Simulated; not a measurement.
## Why doesn't this CeS calculation finish?

We look at CeS: a measured crystal structure (space group Fm-3m), with 2 atoms per cell. Source: COD entry 9008614; it may be a high-temperature, high-pressure or metastable form.

Theory: DFT, PBE, PAW, plane waves, scalar-relativistic in a development build ahead of 0.2.0.

```yaml
crystal:
  lattice:
    - [0.0, 2.889, 2.889]
    - [2.889, 0.0, 2.889]
    - [2.889, 2.889, 0.0]
  atoms:
    - { symbol: Ce, position: [0.0, 0.0, 0.0] }
    - { symbol: S, position: [0.5, 0.5, 0.5] }
hamiltonian:
  xc: pbe
  pseudopotentials: { kind: paw }
basis:
  ecutwfc: 420
kpoints:
  mp_grid: { grid: [7, 7, 7] }
scf:
  occupations: { method: fermi_dirac, width: 0.05 }
  lower_state_search: "off"
  algorithm: density_mixing
  max_iter: 60
  mixing: { algorithm: anderson, ndim: 1, beta: 1.0, preconditioner: kerker }
output:
  forces: true
  stress: true
```

The starting density is a sum of atomic densities corrected by a trained network, so it is already close to self-consistency.

Spin–orbit coupling is left out, so orbital moments of the f shell are missing. A semilocal functional without U tends to delocalise d and f electrons. Spin is off, though the compound may be magnetic.

Launched as:
```sh
dft run input.yaml --threads 2 --pin off --max-ram 5120MiB --backend cpu --events-out ev --progress --plain --runs-dir out
```

Wall time and machine: 12 s on 2 threads of Arm Neoverse N1, on a shared host, peak memory 0.27 GiB.

```
SCF iter   1: F=—  HF=-7481.764388 eV  |F-HF|=—  |Δ(HF+E_count)|=         —  Δρ=1.23e-2  dr2=7.27e-2  ethr=1.77e-3  ⟨swp⟩=5.5  Hψ=2063  notcnv=0
SCF iter   2: F=—  HF=-7481.843778 eV  |F-HF|=—  |Δ(HF+E_count)|=   7.94e-2  Δρ=3.76e-2  dr2=6.99e-1  ethr=4.04e-4  ⟨swp⟩=3.0  Hψ=998  notcnv=0
SCF iter   3: F=—  HF=-7482.590310 eV  |F-HF|=—  |Δ(HF+E_count)|=   7.47e-1  Δρ=1.00e-1  dr2=5.00e0  ethr=4.04e-4  ⟨swp⟩=4.0  Hψ=1070  notcnv=0
SCF iter   4: F=—  HF=-7488.232851 eV  |F-HF|=—  |Δ(HF+E_count)|=    5.64e0  Δρ=4.60e-1  dr2=1.14e2  ethr=4.04e-4  ⟨swp⟩=5.0  Hψ=1586  notcnv=0  defer=1
SCF iter   5: F=—  HF=-7550.143426 eV  |F-HF|=—  |Δ(HF+E_count)|=    6.19e1  Δρ=4.61e-1  dr2=1.27e2  ethr=4.04e-4  ⟨swp⟩=11.4  Hψ=2548  notcnv=0  defer=13
SCF iter   6: F=—  HF=-7506.719749 eV  |F-HF|=—  |Δ(HF+E_count)|=    4.34e1  Δρ=8.75e-1  dr2=4.50e2  ethr=4.04e-4  ⟨swp⟩=6.1  Hψ=1748  notcnv=0  defer=65
SCF iter   7: F=—  HF=-7783.239727 eV  |F-HF|=—  |Δ(HF+E_count)|=    2.77e2  Δρ=7.81e-1  dr2=4.51e2  ethr=4.04e-4  ⟨swp⟩=11.7  Hψ=2977  notcnv=0  defer=39
[... 46 iterations left out ...]
SCF iter  54: F=—  HF=-7551.831420 eV  |F-HF|=—  |Δ(HF+E_count)|=    2.86e2  Δρ=8.03e-1  dr2=4.63e2  ethr=4.04e-4  ⟨swp⟩=7.0  Hψ=2258  notcnv=0  defer=66
SCF iter  55: F=—  HF=-7837.347096 eV  |F-HF|=—  |Δ(HF+E_count)|=    2.86e2  Δρ=8.03e-1  dr2=4.63e2  ethr=4.04e-4  ⟨swp⟩=8.9  Hψ=2803  notcnv=0  defer=39
SCF iter  56: F=—  HF=-7551.831276 eV  |F-HF|=—  |Δ(HF+E_count)|=    2.86e2  Δρ=8.03e-1  dr2=4.63e2  ethr=4.04e-4  ⟨swp⟩=7.1  Hψ=2259  notcnv=0  defer=66
SCF iter  57: F=—  HF=-7837.347118 eV  |F-HF|=—  |Δ(HF+E_count)|=    2.86e2  Δρ=8.03e-1  dr2=4.63e2  ethr=4.04e-4  ⟨swp⟩=8.9  Hψ=2802  notcnv=0  defer=39
SCF iter  58: F=—  HF=-7551.831043 eV  |F-HF|=—  |Δ(HF+E_count)|=    2.86e2  Δρ=8.03e-1  dr2=4.63e2  ethr=4.04e-4  ⟨swp⟩=1.1  Hψ=2723  notcnv=0
SCF iter  59: F=—  HF=-7837.345227 eV  |F-HF|=—  |Δ(HF+E_count)|=    2.86e2  Δρ=8.03e-1  dr2=4.63e2  ethr=4.04e-4  ⟨swp⟩=17.6  Hψ=8490  notcnv=0
SCF iter  60: F=—  HF=-7551.809632 eV  |F-HF|=—  |Δ(HF+E_count)|=    2.86e2  Δρ=8.03e-1  dr2=4.63e2  ethr=4.04e-4  ⟨swp⟩=9.2  Hψ=8527  notcnv=0
did not converge after 60 iterations: dr2 = 4.63e2 (threshold 1.00e-7), under the density mixer `anderson` [...]
```

Q: Diagnose the failure and say what to change.

A: The run falls into a cycle of 2 steps and the residual stays around 5e+02 eV: the energy estimate swings by 290 eV, as each step overshoots and the next one undoes it. The setting at fault is “linear mixing, β 1.0, Kerker”: with the default settings (MSR1 mixing, preconditioner Kerker) the same cell converges in 7 iterations, with no gap on the k-mesh. Simple mixing is stable only while β stays under 2 divided by the largest eigenvalue of the (preconditioned) dielectric matrix; here it overshoots. Changes that cure it: β lowered to 0.25 (30 iterations); mixing history raised to 8 (8 iterations); a switch to direct minimisation allowed after 20 iterations, with a limit of 60 (28 iterations). No help: preconditioner removed (cycles, last residual 4e+03 eV).
